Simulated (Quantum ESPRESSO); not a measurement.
# Al4Ag3 in Quantum ESPRESSO: work function with PBE

Aim: the work function of Al4Ag3 with PBE.

Everything below comes from runs of Quantum ESPRESSO 7.5. Logs are shortened: lines on timing, memory, paths and dates and some standing lists are left out, and cuts for length are marked.

## 1. The structure

The cell holds a slab with vacuum, 7 atoms: a = 2.926 Å, b = 2.926 Å, c = 28.283 Å, α = 90.00°, β = 90.00°, γ = 120.00°.

## 2. Work function, PBE

pw.in reads:

```
&CONTROL
  calculation = 'scf'
  prefix = 'pwscf'
  outdir = './tmp'
  pseudo_dir = './pseudo'
  tprnfor = .true.
  disk_io = 'low'
/
&SYSTEM
  ibrav = 0
  celldm(1) = 8
  nat = 7
  ntyp = 2
  ecutwfc = 82
  nbnd = 46
  occupations = 'smearing'
  smearing = 'fd'
  degauss = 0.00367493
/
&ELECTRONS
  conv_thr = 7d-09
  electron_maxstep = 150
  mixing_beta = 0.3
  mixing_mode = 'local-TF'
/
ATOMIC_SPECIES
Al    26.9815 Al.upf
Ag   107.8682 Ag.upf
CELL_PARAMETERS alat
  0.6912586398588   0.0000000000000   0.0000000000000
 -0.3456293199236   0.5986475426998   0.0000000000000
  0.0000000000000   0.0000000000000   6.6808463940032
ATOMIC_POSITIONS crystal
Al     0.0000000000    0.0000000000    0.2651787120
Ag     0.6666666700    0.3333333400    0.3434524747
Al     0.0000000000    0.0000000000    0.4217262373
Ag     0.6666666700    0.3333333400    0.5000000000
Al     0.0000000000    0.0000000000    0.5782737627
Ag     0.6666666700    0.3333333400    0.6565475253
Al     0.0000000000    0.0000000000    0.7348212880
K_POINTS automatic
10 10 1 0 0 0
```

pp_density.in reads:

```
&INPUTPP
  prefix = 'pwscf'
  outdir = './tmp'
  filplot = 'density.dat'
  plot_num = 0
/
&PLOT
  nfile = 1
  filepp(1) = 'density.dat'
  iflag = 3
  output_format = 6
  fileout = 'density.cube'
/
```

pp_potential.in reads:

```
&INPUTPP
  prefix = 'pwscf'
  outdir = './tmp'
  filplot = 'potential.dat'
  plot_num = 11
/
&PLOT
  nfile = 1
  filepp(1) = 'potential.dat'
  iflag = 3
  output_format = 6
  fileout = 'potential.cube'
/
```

pp_elf.in reads:

```
&INPUTPP
  prefix = 'pwscf'
  outdir = './tmp'
  filplot = 'elf.dat'
  plot_num = 8
/
&PLOT
  nfile = 1
  filepp(1) = 'elf.dat'
  iflag = 3
  output_format = 6
  fileout = 'elf.cube'
/
```

Potentials or basis: PseudoDojo 0.4.1 SR PBE standard.

Launch:

```bash
> OMP_NUM_THREADS=1 pw.x -in pw.in > pw.out
> OMP_NUM_THREADS=1 pp.x -in pp_density.in > pp_density.out
> OMP_NUM_THREADS=1 pp.x -in pp_potential.in > pp_potential.out
> OMP_NUM_THREADS=1 pp.x -in pp_elf.in > pp_elf.out
```

pw.out:

```text
This program is part of the open-source Quantum ESPRESSO suite
     for quantum simulation of materials; please cite
         "P. Giannozzi et al., J. Phys.:Condens. Matter 21 395502 (2009);
         "P. Giannozzi et al., J. Phys.:Condens. Matter 29 465901 (2017);
         "P. Giannozzi et al., J. Chem. Phys. 152 154105 (2020);
     in publications or presentations arising from this work. More details at

     Message from routine setup:
     using ibrav=0 with symmetry is DISCOURAGED, use correct ibrav instead

     G-vector sticks info
     --------------------
     sticks:   dense  smooth     PW     G-vecs:    dense   smooth      PW
     Sum         685     685    199               141813   141813   22227

     Using Slab Decomposition

     bravais-lattice index     =            0
     lattice parameter (alat)  =       8.0000  a.u.
     unit-cell volume          =    1415.5109 (a.u.)^3
     number of atoms/cell      =            7
     number of atomic types    =            2
     number of electrons       =        69.00
     number of Kohn-Sham states=           46
     kinetic-energy cutoff     =      82.0000  Ry
     charge density cutoff     =     328.0000  Ry
     scf convergence threshold =      7.0E-09
     mixing beta               =       0.3000
     number of iterations used =            8  local-TF  mixing
     Exchange-correlation= PBE
                           (   1   4   3   4   0   0   0)

     celldm(1)=   8.000000  celldm(2)=   0.000000  celldm(3)=   0.000000
     celldm(4)=   0.000000  celldm(5)=   0.000000  celldm(6)=   0.000000

     crystal axes: (cart. coord. in units of alat)
               a(1) = (   0.691259   0.000000   0.000000 )
               a(2) = (  -0.345629   0.598648   0.000000 )
               a(3) = (   0.000000   0.000000   6.680846 )

     reciprocal axes: (cart. coord. in units 2 pi/alat)
               b(1) = (  1.446637  0.835216 -0.000000 )
               b(2) = (  0.000000  1.670432  0.000000 )
               b(3) = (  0.000000 -0.000000  0.149682 )

     PseudoPot. # 1 for Al read from file:
     Al.upf
     Pseudo is Norm-conserving + core correction, Zval =  3.0
     Generated using ONCVPSP code by D. R. Hamann
     Using radial grid of 1876 points,  6 beta functions with:
                l(1) =   0
                l(2) =   0
                l(3) =   1
                l(4) =   1
                l(5) =   2
                l(6) =   2

     PseudoPot. # 2 for Ag read from file:
     Ag.upf
     Pseudo is Norm-conserving + core correction, Zval = 19.0
     Generated using ONCVPSP code by D. R. Hamann
     Using radial grid of 1538 points,  6 beta functions with:
                l(1) =   0
                l(2) =   0
                l(3) =   1
                l(4) =   1
                l(5) =   2
                l(6) =   2

     atomic species   valence    mass     pseudopotential
     Al                3.00    26.98150     Al( 1.00)
     Ag               19.00   107.86820     Ag( 1.00)

     12 Sym. Ops. (no inversion) found

   Cartesian axes

     site n.     atom                  positions (alat units)
         1        Al     tau(   1) = (   0.0000000   0.0000000   1.7716182  )
         2        Ag     tau(   2) = (   0.3456293   0.1995492   2.2945532  )
         3        Al     tau(   3) = (   0.0000000   0.0000000   2.8174882  )
         4        Ag     tau(   4) = (   0.3456293   0.1995492   3.3404232  )
         5        Al     tau(   5) = (   0.0000000   0.0000000   3.8633582  )
         6        Ag     tau(   6) = (   0.3456293   0.1995492   4.3862932  )
         7        Al     tau(   7) = (   0.0000000   0.0000000   4.9092282  )

     number of k points=    14  Fermi-Dirac smearing, width (Ry)=  0.0037
                       cart. coord. in units 2pi/alat
        k(    1) = (   0.0000000   0.0000000   0.0000000), wk =   0.0200000
        k(    2) = (   0.0000000   0.1670432   0.0000000), wk =   0.1200000
        k(    3) = (   0.0000000   0.3340864   0.0000000), wk =   0.1200000
        k(    4) = (   0.0000000   0.5011296   0.0000000), wk =   0.1200000
        k(    5) = (   0.0000000   0.6681728   0.0000000), wk =   0.1200000
        k(    6) = (   0.0000000  -0.8352160   0.0000000), wk =   0.0600000
        k(    7) = (   0.1446637   0.2505648   0.0000000), wk =   0.1200000
        k(    8) = (   0.1446637   0.4176080   0.0000000), wk =   0.2400000
        k(    9) = (   0.1446637   0.5846512   0.0000000), wk =   0.2400000
        k(   10) = (   0.1446637   0.7516944   0.0000000), wk =   0.2400000
        k(   11) = (   0.2893273   0.5011296   0.0000000), wk =   0.1200000
        k(   12) = (   0.2893273   0.6681728   0.0000000), wk =   0.2400000
        k(   13) = (   0.2893273   0.8352160   0.0000000), wk =   0.1200000
        k(   14) = (   0.4339910   0.7516944   0.0000000), wk =   0.1200000

     Dense  grid:   141813 G-vectors     FFT dimensions: (  32,  32, 320)

     Initial potential from superposition of free atoms

     starting charge      68.9888, renormalised to      69.0000

     negative rho (up, down):  1.292E-05 0.000E+00
     Starting wfcs are   46 randomized atomic wfcs

     Self-consistent Calculation

     iteration #  1     ecut=    82.00 Ry     beta= 0.30
     Davidson diagonalization with overlap
     ethr =  1.00E-02,  avg # of iterations =  5.7

     total energy              =    -948.65253606 Ry
     estimated scf accuracy    <       0.76431955 Ry
[... 100 lines left out ...]
     iteration # 15     ecut=    82.00 Ry     beta= 0.30
     Davidson diagonalization with overlap
     ethr =  2.08E-10,  avg # of iterations =  2.0

     End of self-consistent calculation

          k = 0.0000 0.0000 0.0000 ( 17561 PWs)   bands (ev):

   -87.9136 -87.8586 -87.8586 -51.4480 -51.3889 -51.3889 -51.2853 -51.2853
   -51.2354 -51.2354 -51.2354 -51.2354  -5.0482  -4.5914  -3.8395  -3.4782
    -2.0331  -1.7073  -1.6494  -0.4145  -0.3973  -0.3973  -0.3558  -0.3558
    -0.3557  -0.3557   0.3573   0.3573   0.4069   0.4069   0.4099   0.4099
     0.6820   2.2231   2.8616   6.4799   7.8278   8.6536   9.6460   9.7783
    11.2096  11.6598  13.4093  14.5035  16.3200  16.3201
[... 30 lines left out ...]
   -87.9051 -87.8501 -87.8501 -51.4364 -51.3810 -51.3773 -51.3773 -51.3312
   -51.3312 -51.3097 -51.2598 -51.2598  -2.1326  -2.1251  -1.7568  -1.7535
    -1.5959  -1.4468  -1.2540  -0.9014  -0.4289   0.0520   0.1057   0.1136
     0.5613   0.7833   1.0178   1.0198   1.0632   1.0632   1.0946   2.8183
     3.8978   4.5320   5.1695   5.1898   5.6450   6.2525   7.2285   8.6356
     9.3311   9.4870  11.1069  11.2258  11.5851  12.0476

          k = 0.0000-0.8352 0.0000 ( 17786 PWs)   bands (ev):

   -87.9042 -87.8492 -87.8492 -51.4352 -51.3910 -51.3761 -51.3761 -51.3413
   -51.3413 -51.3122 -51.2624 -51.2624  -1.9430  -1.8406  -1.7362  -1.7225
    -1.6879  -1.4930  -0.9774  -0.6723  -0.2728   0.0207   0.0748   0.0834
     1.1011   1.1974   1.2411   1.2411   1.7069   1.8855   2.4097   2.6750
     3.0440   3.3076   4.0636   4.9183   6.3303   6.6820   7.2879   7.7620
     8.4468   8.5198  10.4947  11.1047  11.3305  11.8057
[... 66 lines left out ...]
   -87.9032 -87.8482 -87.8482 -51.4338 -51.3747 -51.3747 -51.3686 -51.3489
   -51.3189 -51.3189 -51.2991 -51.2991  -1.4214  -1.2571  -1.0855  -0.8761
    -0.8754  -0.7861  -0.7563  -0.7274  -0.6834  -0.6268  -0.4493  -0.3651
    -0.2675  -0.2338  -0.1322   2.8830   3.0005   3.1485   3.2195   4.6022
     4.7899   4.8084   5.0464   5.1525   5.3524   5.6083   6.2601   6.4021
     7.4291   8.3517   8.8354   9.0227   9.2823   9.8776

     the Fermi energy is     5.0714 ev

!    total energy              =    -948.60365335 Ry
     estimated scf accuracy    <          1.6E-09 Ry
     smearing contrib. (-TS)   =      -0.00306900 Ry
     internal energy E=F+TS    =    -948.60058435 Ry

     The total energy is F=E-TS. E is the sum of the following terms:
     one-electron contribution =   -6065.02589037 Ry
     hartree contribution      =    3041.73881849 Ry
     xc contribution           =    -147.45140119 Ry
     ewald contribution        =    2222.13788872 Ry

     convergence has been achieved in  15 iterations

     Forces acting on atoms (cartesian axes, Ry/au):

     atom    1 type  1   force =     0.00000000   -0.00000000   -0.01843218
     atom    2 type  2   force =     0.00000000   -0.00000000    0.01222975
     atom    3 type  1   force =    -0.00000000   -0.00000000    0.00242857
     atom    4 type  2   force =     0.00000000    0.00000000    0.00000000
     atom    5 type  1   force =     0.00000000   -0.00000000   -0.00242857
     atom    6 type  2   force =    -0.00000000   -0.00000000   -0.01222975
     atom    7 type  1   force =     0.00000000   -0.00000000    0.01843218

     Total force =     0.031471     Total SCF correction =     0.000126

=------------------------------------------------------------------------------=
   JOB DONE.
=------------------------------------------------------------------------------=
```

pp_potential.out:

```text
This program is part of the open-source Quantum ESPRESSO suite
     for quantum simulation of materials; please cite
         "P. Giannozzi et al., J. Phys.:Condens. Matter 21 395502 (2009);
         "P. Giannozzi et al., J. Phys.:Condens. Matter 29 465901 (2017);
         "P. Giannozzi et al., J. Chem. Phys. 152 154105 (2020);
     in publications or presentations arising from this work. More details at

     IMPORTANT: XC functional enforced from input :
     Exchange-correlation= PBE
                           (   1   4   3   4   0   0   0)
     Any further DFT definition will be discarded
     Please, verify this is what you really want

     G-vector sticks info
     --------------------
     sticks:   dense  smooth     PW     G-vecs:    dense   smooth      PW
     Sum         685     685    199               141813   141813   22227

     Using Slab Decomposition

     Calling punch_plot, plot_num =  11
     Writing data to file  potential.dat
     Reading data from file  potential.dat

     Writing data to be plotted to file potential.cube
     Plot Type: 3D                     Output format: Gaussian cube

=------------------------------------------------------------------------------=
   JOB DONE.
=------------------------------------------------------------------------------=
```

Run time: 5 min. Hardware: 1 thread of Arm Neoverse V1, shared host; peak memory 0.41 GiB.

Results:

| Property | Result |
| --- | --- |
| Free energy | -12906.4102 eV |
| Largest force | 0.474 eV/Å |
| Band gap on the k mesh | none (metal or under the smearing width) |
| Work function of the upper face | 4.33 eV |
| Work function of the lower face | 4.33 eV |

Forces on the atoms (eV/Å):
```
Al   0.000  0.000 -0.474
Ag   0.000  0.000  0.314
Al   0.000  0.000  0.062
Ag   0.000  0.000  0.000
Al   0.000  0.000 -0.062
Ag   0.000  0.000 -0.314
Al   0.000  0.000  0.474
```

Levels at points of the mesh, in eV from the Fermi level:
| k point | band 33 | band 34 | band 35 | band 36 | band 37 | band 38 |
| --- | --- | --- | --- | --- | --- | --- |
| (0.00, 0.00, 0.00) | -4.39 | -2.85 | -2.21 | 1.41 | 2.76 | 3.58 |
| (0.00, -0.50, 0.00) | -2.03 | -1.76 | -1.01 | -0.15 | 1.26 | 1.61 |
